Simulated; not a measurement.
Input and command of a calculation (plane waves; scalar-relativistic PAW potentials unless the input names others):

```yaml
crystal:
  lattice:
    - [4.0841721965, 0.0, 0.0]
    - [0.0, 4.0841721965, 0.0]
    - [0.0, 0.0, 2.8463947513]
  atoms:
    - { symbol: Al, position: [0.5, 0.0, 0.5] }
    - { symbol: Al, position: [0.0, 0.5, 0.5] }
    - { symbol: Cu, position: [0.0, 0.0, -0.1053964844] }
basis:
  ecutwfc: 420
kpoints:
  mp_grid: { grid: [12, 12, 16] }
hamiltonian:
  xc: PBE-sol
scf:
  occupations: { method: gaussian, width: 0.15 }
  max_iter: 60
output:
  forces: true
  eigenvalues: true
  stress: true
```

```bash
dft run input.yaml --threads 2 --pin off --max-ram 5120MiB --backend cpu --events-out ev --progress --plain --runs-dir out
```

Task: Will this input run?

Result: The program refuses it, because of an unknown functional (hamiltonian.xc: "pbesol" → "PBE-sol"; the functional meant is spelt pbesol). With the sound run's settings it is accepted.

Abridged log:
```
Error: YAML parse error: error: line 15 column 7: hamiltonian.xc: unknown variant `PBE-sol`, expected one of `lda`, `lda-pw`, `pw92`, `pbe`, `pbesol`, `rpbe`, `revpbe`, `blyp`, `pbe0`, `revpbe0`, `b3lyp`, `b3lyp5`, `hse06`, `wpbeh`, `hiss`, `lc_wpbe`, `cam_b3lyp`, `hf`, `r2scan`, `r2scanh`, `r2scan0`, `r2scan50`
  --> <input>:15:7
   |
13 |   mp_grid: { grid: [12, 12, 16] }
14 | hamiltonian:
15 |   xc: PBE-sol
   |       ^ hamiltonian.xc: unknown variant `PBE-sol`, expected one of `lda`, `lda-pw`, `pw92`, `pbe`, `pbesol`, `rpbe`, `revpbe`, `blyp`, `pbe0`, `revpbe0`, `b3lyp`, `b3lyp5`, `hse06`, `wpbeh`, `hiss`, `lc_wpbe`, `cam_b3lyp`, `hf`, `r2scan`, `r2scanh`, `r2scan0`, `r2scan50`
16 | scf:
17 |   occupations: { method: gaussian, width: 0.15 }
   |
```